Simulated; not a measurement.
**TiTeSe: the effect of functional**

The system is TiTeSe.

```
CELL_PARAMETERS angstrom
3.68513 0.00000 0.00000
-1.84256 3.19141 0.00000
0.00000 0.00000 6.63475
ATOMIC_POSITIONS crystal
Te 0.66667 0.33333 0.25167
Se 0.33333 0.66667 0.76962
Ti 0.00000 0.00000 0.97872
```

The cell comes from a database or a generator and needn't be the stable form of this composition.

Alike in all runs:

| Item | Value |
| --- | --- |
| Program | unnamed code |
| Task | band structure |
| Potentials or basis | all-electron LAPW, scalar-relativistic |
| Basis error allowed | 0.002 eV/atom |
| k mesh | 8 × 8 × 4 |
| Occupations | fermi-dirac, width 0.05 eV |
| Spin | no spin polarisation |

```tsv
functional	cutoff	pressure (GPa)	largest force (eV/Å)
PBEsol	248 eV (chosen from the basis error)	-2.7	0.10
LDA	248 eV (chosen from the basis error)	-4.6	0.32
r2SCAN	249 eV (chosen from the basis error)	?	?
```

What does the run with functional r2SCAN give?

Pressure -0.1 GPa; largest force 0.02 eV/Å.

Caveats: this functional lacks dispersion, which binds the layers, so the pressure and a relaxed spacing across them are unreliable (some runs).

Wall times with 3 atoms in the input: LDA band structure, 24 s; PBEsol band structure, 25 s; r2SCAN band structure, 33 s. They ran on 2 threads of Arm Neoverse V2. The times give a sense of scale, and aren't a controlled comparison. The hosts were shared with other jobs. The program was a development build.
